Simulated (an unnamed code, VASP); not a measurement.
Two plane-wave programs on GaAs

```xyz
4
Lattice="3.9936 0.0000 0.0000 -1.9968 3.4586 0.0000 0.0000 0.0000 6.5861" Properties=species:S:1:pos:R:3 pbc="T T T"
Ga    0.0000    2.3057    6.5860
Ga    1.9968    1.1529    3.2929
As    0.0000    2.3057    2.4633
As    1.9968    1.1529    5.7564
```

Measurements of this composition are mostly on another form, of space group No. 216.

Alike in both runs: task single point; functional LDA; k mesh 6 × 6 × 4; occupations gaussian, width 0.1 eV; no spin polarisation.

|  | VASP | unnamed code |
| --- | --- | --- |
| version | VASP 6.6.1 | unnamed code |
| potentials or method | VASP PAW LDA potentials, release 64 (Ga_d, As) | scalar-relativistic, plane waves, PAW |
| plane-wave cutoff (eV) | 520 | 420 |
| valence electrons in the cell | 36 | 56 |

VASP gave:

```
gap on the k mesh at the Fermi level (eV)       : 0.29
least direct gap on the mesh (eV)               : 0.29
pressure (GPa)                                  : -2.1
largest component of the traceless stress (GPa) : 0.17
```

Q: Which values does the unnamed code return?

A: gap on the k mesh at the Fermi level (eV): 0.24; least direct gap on the mesh (eV): 0.24; pressure (GPa): -2.4; largest component of the traceless stress (GPa): 0.16.

The two sets of potentials don't hold the same shells in valence.

A k mesh can miss the band edges. Expect the measured gap to be larger: semilocal functionals such as LDA lack the derivative discontinuity.

How long it took:

|  | VASP | unnamed code |
| --- | --- | --- |
| wall time | not given | 1.3 s |
| run on | 1 core | 2 threads |
| processor | Intel Xeon Platinum 8488C (Sapphire Rapids) | Intel Xeon 6975P-C (Granite Rapids) |
| launch command | `mpirun -np 1 vasp_std > vasp.out` | `dft run input.yaml --threads 2 --pin off --max-ram 5120MiB --backend cpu --events-out ev --progress --plain --runs-dir out` |

Each run was timed once on a shared host, so it is rough. A run may also have computed things that aren't shown. The unnamed code was a development build.
